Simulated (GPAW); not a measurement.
MgS3:

```
S Mg
1.0
     4.23063    0.00000    0.00000
     0.00000    4.83045    0.00000
     0.00000    0.00000    3.66443
S Mg
3 1
Cartesian
  2.1153 2.4152 2.3992
  0.0000 0.0000 1.2652
  2.1153 0.0000 2.0406
  0.0000 2.4152 0.4025
```

The cell comes from a database or a generator and needn't be the stable form of this composition.

| Quantity | Value |
| --- | --- |
| Program | GPAW 26.7.0 |
| Task | relaxation of cell and atoms |
| Functional | PBEsol |
| Dispersion | D3 |
| Potentials or basis | PAW data sets generated in the run's folder for this functional |
| Cutoff | 800 eV |
| Basis | pw |
| k mesh | 4 × 4 × 5 |
| Occupations | fermi-dirac, width 0.05 eV |
| Spin | no spin polarisation |

At the start: pressure -3.0 GPa; volume 18.72 Å³/atom.

Q: How do energy, volume and symmetry change on relaxing?

A: Over 9 steps the energy falls by 35.8 meV/atom and the volume is 17.79 Å³/atom (-5.0 %); space group Pmm2 (No. 25, to 0.05 Å).

The path:
| step | energy change (eV) | largest force (eV/Å) | pressure (GPa) | volume (Å³) |
| --- | --- | --- | --- | --- |
| 1 | 0.0000 | 0.6558 | -3.01 | 74.89 |
| 2 | -0.0267 | 0.5373 | -2.82 | 74.60 |
| 3 | -0.1306 | 0.3041 | -0.92 | 72.21 |
| 4 | -0.1337 | 0.2421 | -0.77 | 72.10 |
| 5 | -0.1396 | 0.0729 | -0.09 | 71.61 |
| 6 | -0.1399 | 0.0701 | -0.10 | 71.60 |
| 7 | -0.1429 | 0.0336 | 0.01 | 71.16 |
| 8 | -0.1429 | 0.0307 | 0.01 | 71.17 |
| 9 | -0.1432 | 0.0135 | 0.00 | 71.18 |

Final structure:
```cif
data_structure
_symmetry_space_group_name_H-M 'P 1'
_symmetry_Int_Tables_number 1
_cell_length_a 4.0588
_cell_length_b 4.8937
_cell_length_c 3.5834
_cell_angle_alpha 90.000
_cell_angle_beta 90.000
_cell_angle_gamma 90.000
_cell_volume 71.18
loop_
_atom_site_label
_atom_site_type_symbol
_atom_site_fract_x
_atom_site_fract_y
_atom_site_fract_z
_atom_site_occupancy
S1 S 0.50000 0.50000 0.64321 1
S2 S 0.00000 0.00000 0.33327 1
S3 S 0.50000 0.00000 0.57272 1
Mg1 Mg 0.00000 0.50000 0.11747 1
```

Caveat: the k mesh is coarse (spacing up to 0.37 Å⁻¹), so the values aren't converged; the real-space grid changes only in steps as the cell moves; pairwise dispersion overbinds metals, which lowers pressure and volume.

The PBEsol+D3 cell relaxation behind this (4 atoms in its input) took 6 min of wall time on one thread of Arm Neoverse V1. The host was shared, so the time is rough.
